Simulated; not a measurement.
**Varying the input for BiTe**

All trials start from this input:

```yaml
crystal:
  lattice:
    - [0.0, 3.235, 3.235]
    - [3.235, 0.0, 3.235]
    - [3.235, 3.235, 0.0]
  atoms:
    - { symbol: Bi, position: [0.0, 0.0, 0.0] }
    - { symbol: Te, position: [0.5, 0.5, 0.5] }
basis:
  ecutwfc: 420
kpoints:
  mp_grid: { grid: [4, 4, 4] }
hamiltonian:
  xc: pbe
scf:
  occupations: { method: gaussian, width: 0.1 }
output:
  forces: true
  stress: true
  eigenvalues: true
```

Command:

```bash
dft run input.yaml --threads 1 --pin off --max-ram 1331MiB --backend cpu --events-out ev --progress --plain --runs-dir out
```

The run converges in 7 SCF iterations on 8 irreducible k-points: pressure 0.65 GPa, no gap.

Settings here are deliberately varied, not converged. Each trial's input is given as a difference from the reference's; energies are extrapolated to zero smearing where there is one, and pressure is positive in compression.

Trial 1:

```diff
 hamiltonian:
+  pseudopotentials: { kind: uspp }
 scf:
-  occupations: { method: gaussian, width: 0.1 }
+  occupations: { method: tetrahedron }
+  max_iter: 83
```

The program refuses the input:

```text
Error: YAML parse error: error: line 15 column 29: unknown variant `uspp`, expected one of nc, nc_fr, paw, paw_fr, all_electron
```

Next try, with these keys changed back:

```diff
 hamiltonian:
-  pseudopotentials: { kind: uspp }
```

The run converges in 6 SCF iterations on 8 irreducible k-points: energy 65.7 meV per atom below the reference, pressure 0.68 GPa, no gap. It warns that the printed bands weren't solved further after the SCF; that forces and stress under tetrahedra may miss the energy's slope.

Trial 2:

```diff
 basis:
-  ecutwfc: 420
+  ecutwfc: 610
```

The run converges in 7 SCF iterations on 8 irreducible k-points: energy 1.21 meV per atom below the reference, pressure 0.65 GPa, no gap.

Trial 3:

```diff
 kpoints:
-  mp_grid: { grid: [4, 4, 4] }
+  mp_grid: { grid: [1, 1, 1], shift: [0.5, 0.5, 0.5] }
 scf:
-  occupations: { method: gaussian, width: 0.1 }
+  occupations: { method: fermi_dirac, width: "0.01 Ry" }
```

The run converges in 12 SCF iterations on 1 irreducible k-point: energy 3.95 eV per atom above the reference (the smearing is far too wide for the extrapolation to zero width), pressure 20.15 GPa, no gap.

Trial 4:

```diff
+magnetization:
+  spin_polarized: true
```

The run converges in 11 SCF iterations on 8 irreducible k-points: the reference's energy to 0.01 meV per atom, pressure 0.65 GPa, no gap, cell moment 0.00 μB. It warns that no starting moments were given; that the state wasn't tested for a lower one.

Trial 5:

```diff
 basis:
-  ecutwfc: 420
+  ecutwfc: 580
 kpoints:
-  mp_grid: { grid: [4, 4, 4] }
+  mp_grid: { grid: [5, 2, 1], shift: [0, 0, 0.5] }
 scf:
+  lower_state_search: "off"
+  n_extra_bands: 2
```

The run converges in 7 SCF iterations on 6 irreducible k-points: energy 811 meV per atom below the reference, pressure -4.92 GPa, no gap. It warns that the mesh lowers the symmetry.

Trial 6:

```diff
 kpoints:
-  mp_grid: { grid: [4, 4, 4] }
+  mp_grid: { kspacing: 0.62 }
 hamiltonian:
-  xc: pbe
+  xc: revpbe0
 scf:
-  occupations: { method: gaussian, width: 0.1 }
+  occupations: { method: cold }
```

The run converges in 24 SCF iterations on 4 irreducible k-points: pressure 0.34 GPa, no gap. It warns that the count of filled bands differs between k-points; that the threshold of exact exchange is loose for the stress; that the SCF threshold is loose for the stress.

Wall time of the runs with 2 atoms in the input, where recorded: PBE single point (6 runs), 1.7 to 3.7 s each; revPBE0 single point, 32 s. They ran on one thread (processor not recorded). This isn't a like-for-like benchmark. The program was a development build.
